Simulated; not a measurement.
input.yaml

```yaml
crystal:
  lattice:
    - [0.0, 3.2219617144, 3.2219617144]
    - [3.2219617144, 0.0, 3.2219617144]
    - [3.2219617144, 3.2219617144, 0.0]
  atoms:
    - { symbol: Li, position: [0.5, 0.5, 0.5] }
    - { symbol: Li, position: [0.25, 0.25, 0.25] }
    - { symbol: Li, position: [0.75, 0.75, 0.75] }
    - { symbol: Sb, position: [0.0, 0.0, 0.0] }
basis:
  ecutwfc: 420
kpoints:
  mp_grid: { grid: [8, 8, 8] }
hamiltonian:
  xc: lda
scf:
  occupations: { method: gaussian, width: 0.02 }
output:
  forces: true
  stress: true
  eigenvalues: true
```

Run as
```bash
dft run input.yaml --threads 1 --pin off --max-ram 2560MiB --backend cpu --events-out ev --progress --plain --runs-dir out
```

These are results of DFT LDA, scalar-relativistic, plane waves, PAW, not measurements.

Part of what the program printed, abridged:

```
Pseudopotentials: kind: paw
Pseudopotential: Li, paw, valence charge 3, recommended cutoff 420 eV (normal)
Pseudopotential: Sb, paw, valence charge 15, recommended cutoff 420 eV (normal)
Functional definition: SPW92
Crystal: 4 atoms, lattice volume = 66.895 Å³
Basis set: ecut = 420 eV, 1291 PW (Γ)
Bands: 16, of which v1, the nominal top of the filled ones, is band 12 counted from 1 (11 counted from 0)
Symmetry: 48 space group operations
Space group: Fm-3m (ITA 225), of the structure as read, at distance tolerance 4.1e-5 Å
k-points: 29 of 512
Initial density: superposition of atomic densities (neutral atoms: chi_scale 0, normalization atom), corrected by the library's trained network
Initial wavefunctions: pseudopotential atomic-orbital guess
Functional: x = slater, c = lda
SCF iter   1: F=—  HF=-6943.561186 eV  |F-HF|=—  |Δ(HF+E_count)|=         —  Δρ=6.79e-3  dr2=1.13e-2  ethr=1.77e-3  ⟨swp⟩=5.2  Hψ=2377  notcnv=0
SCF iter   2: F=—  HF=-6943.548617 eV  |F-HF|=—  |Δ(HF+E_count)|=   1.26e-2  Δρ=2.67e-3  dr2=1.70e-3  ethr=4.69e-5  ⟨swp⟩=2.0  Hψ=1160  notcnv=0
SCF iter   3: F=—  HF=-6943.546676 eV  |F-HF|=—  |Δ(HF+E_count)|=   1.94e-3  Δρ=3.96e-4  dr2=7.78e-5  ethr=7.10e-6  ⟨swp⟩=2.0  Hψ=908  notcnv=0
SCF iter   4: F=—  HF=-6943.546658 eV  |F-HF|=—  |Δ(HF+E_count)|=   1.83e-5  Δρ=9.61e-5  dr2=5.21e-6  ethr=3.24e-7  ⟨swp⟩=2.0  Hψ=723  notcnv=0
SCF iter   5: F=—  HF=-6943.546657 eV  |F-HF|=—  |Δ(HF+E_count)|=   1.30e-6  Δρ=1.76e-5  dr2=3.40e-7  ethr=2.17e-8  ⟨swp⟩=3.0  Hψ=729  notcnv=0
SCF iter   6: F=-6943.546656 eV  HF=-6943.546656 eV  |F-HF|=6.74e-9  |Δ(HF+E_count)|=   8.62e-8  Δρ=2.36e-6  dr2=9.42e-9  ethr=4.17e-10  ⟨swp⟩=5.9  Hψ=1942  notcnv=0
SCF 1 converged in 6 iterations: F = -6943.546656 eV  dr2 = 9.42e-9
SCF converged after 6 iterations
Free energy (F): -6943.546656 eV
Harris-Foulkes:  -6943.546656 eV  (|F-HF|=6.74e-9)
Internal energy: -6943.546656 eV  (E = F + TS)
E sigma→0 (E₀):  -6943.546656 eV
Fermi energy:    6.140487 eV
--- Per-component energies (eV) ---
  E_band       = -442.057257
  E_kinetic    = 276.883276
  E_local      = -2123.502157  (includes V_loc(G=0)·N_el)
  E_nonlocal   = 268.678505
  E_hartree    = 905.007644
  E_xc         = -171.013481
  E_vxc        = -140.617879  (∫ρ·V_xc dr)
  E_paw        = -4484.208282  (= ΣΔE_a)
  E_vpaw       = -533.518166  (= ΣTr[D̂ρ^β])
  E_aug_tail   = 0.000012  (compensation charges beyond the density's cutoff)
  E_ewald      = -1615.950997
  E_core_change = 0.558824  (= ΣΔE_core)
  E_smearing   =  0.000000  (= −TS)
--- Forces (eV/Å), atoms counted from 1 ---
  atom   1  Li     0.00000000     0.00000000     0.00000000
  atom   2  Li     0.00000000     0.00000000     0.00000000
  atom   3  Li     0.00000000     0.00000000     0.00000000
  atom   4  Sb     0.00000000     0.00000000     0.00000000
--- Stress (GPa, compression-positive) ---
       -1.035519       0.000000       0.000000
        0.000000      -1.035519       0.000000
        0.000000       0.000000      -1.035519
  P = ⅓ Tr σ = -1.0355 GPa (-10.355 kbar)
--- Band table (eV; the first three rows and the last of 29) ---
  k-point 0: bands = ["-40.1312", "-39.2790", "-39.2670", "-22.0523", "-22.0523", "-22.0523", "-22.0393", "-22.0393", "-3.7537", "5.7585", "5.7585", "5.7585", "8.3027", "8.7301", "8.7301", "8.7301"]
  k-point 1: bands = ["-40.1311", "-39.2785", "-39.2675", "-22.0521", "-22.0521", "-22.0520", "-22.0392", "-22.0392", "-3.6711", "4.7361", "5.6056", "5.6056", "8.4211", "8.9884", "8.9884", "9.7230"]
  k-point 2: bands = ["-40.1309", "-39.2773", "-39.2688", "-22.0515", "-22.0515", "-22.0513", "-22.0392", "-22.0392", "-3.4494", "3.2902", "5.3328", "5.3328", "8.3285", "8.7281", "8.7281", "10.7207"]
  k-point 28: bands = ["-40.1303", "-39.2732", "-39.2732", "-22.0503", "-22.0503", "-22.0488", "-22.0397", "-22.0385", "-2.7695", "2.8065", "2.8065", "3.1548", "8.6483", "9.3081", "10.9306", "10.9306"]
```

Self-consistency was reached.

It took 1.9 s on 1 thread of Arm Neoverse V1, on a shared host, peak memory 0.3 GiB.